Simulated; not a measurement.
A plane-wave DFT run (scalar-relativistic PAW potentials unless the input names others): input and command.

```yaml
crystal:
  lattice:
    - [9.0, 0.0, 0.0]
    - [0.0, 9.3, 0.0]
    - [0.0, 0.0, 3.0768087768]
  atoms:
    - { symbol: Mg, position: [0.5, 0.5, 0.0], spin: 0.5 }
basis:
  ecutwfc: 420
kpoints:
  mp_grid: { grid: [1, 1, 22] }
hamiltonian:
  xc: pbe
  hubbard: { sites: [{ species: Mg, l: f, u_eff: 30.0 }] }
scf:
  occupations: { method: gaussian, width: 0.05 }
  max_iter: 100
output:
  forces: true
  eigenvalues: true
  stress: true
magnetization:
  spin_polarized: true
```

```bash
dft run input.yaml --threads 2 --pin off --max-ram 5120MiB --backend cpu --events-out ev --progress --plain --runs-dir out
```

Task: Will this input run?

Result: The program refuses it, because of a U on a shell that isn't there (hamiltonian.hubbard: not typed → {"sites": [{"species": "Mg", "l": "f", "u_eff": 30.0}]}). Without that key it is accepted.

Abridged log:
```
Error: inconsistent input (hamiltonian.hubbard.sites[].l, hamiltonian.hubbard.sites[].shell): the file of Mg doesn't list 4f, and it can't be added: PBE doesn't bind the shell 4f of the free atom, whose level lies at +1.07 eV. Type an atom or ion with it (hamiltonian.pseudopotentials.projection_atoms), take another file or name another shell
```